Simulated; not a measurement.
## Screening insulators for a gate stack

Plane-wave DFT, PBE, scalar-relativistic PAW potentials, cutoff 420 eV, no spin-orbit coupling; no spin polarisation. Relaxed crystals; ε∞, Born charges and zone-centre modes by linear response, the static permittivity ε0 as ε∞ plus the sum over polar modes (harmonic, 0 K, means of the diagonal; stability checked at Γ only), gaps on the k mesh. A strong mode gives over 5 % of ε0 − ε∞.

```tsv
crystal	k mesh	gap (eV)	ε∞	largest Born charge (e)	lowest strong polar mode (cm⁻¹)
Si₂N₂O (Cmc2_1)	6×6×6	4.91	3.38	3.34	353
HfO₂ (P2_1/c)	6×6×6	4.04	4.85	5.15	211
AlN (P6_3mc)	12×12×6	4.03	4.55	2.58	594
YOF (R-3m)	6×6×6	4.98	3.41	3.68	212
```

Task: Order these by static permittivity, and say what decides it.

Result: HfO₂ (P2_1/c) 19.3, YOF (R-3m) 14.1, AlN (P6_3mc) 8.8, Si₂N₂O (Cmc2_1) 6.3. The lattice part ε0 − ε∞ is a sum over polar modes of terms that go as (mode charge)²/(Mω² V), with M the moving mass and V the cell volume. Mω² is the mode's spring constant, so weak springs, large Born charges and dense packing raise it. It is largest in HfO₂ (P2_1/c) (14.5), which also has the lowest strong polar mode.

Task: How thick may each film be at an equivalent oxide thickness of 1 nm, and which holds back direct tunnelling best?

Result: A film of permittivity κ = ε0 and thickness t has the capacitance of SiO₂ (κ = 3.9) of thickness t × 3.9/κ, so t = κ/3.9 nm: Si₂N₂O (Cmc2_1) 1.6 nm, HfO₂ (P2_1/c) 4.9 nm, AlN (P6_3mc) 2.3 nm, YOF (R-3m) 3.6 nm. The tunnelling current falls as exp(−2t√(2m*Φ)/ħ), so at fixed capacitance the exponent goes as κ√(m*Φ). Band offsets and tunnelling masses weren't computed; with a barrier in proportion to the gap and equal masses the measure is κ√E_g: HfO₂ (P2_1/c) 39, YOF (R-3m) 31, AlN (P6_3mc) 18, Si₂N₂O (Cmc2_1) 14. By it HfO₂ (P2_1/c) leads, with the highest κ too. A real choice also needs offsets of over 1 eV to both bands of the channel, stability against it, and few traps; Kohn–Sham gaps are too small and ε∞ somewhat too large, and films are often amorphous or of another phase.

Cost: about 94 core-minutes for the runs cited, on AMD EPYC (Zen 3), Intel Xeon Platinum 8259CL (Skylake/Cascade Lake), Arm Neoverse V2 and other processors (shared hosts).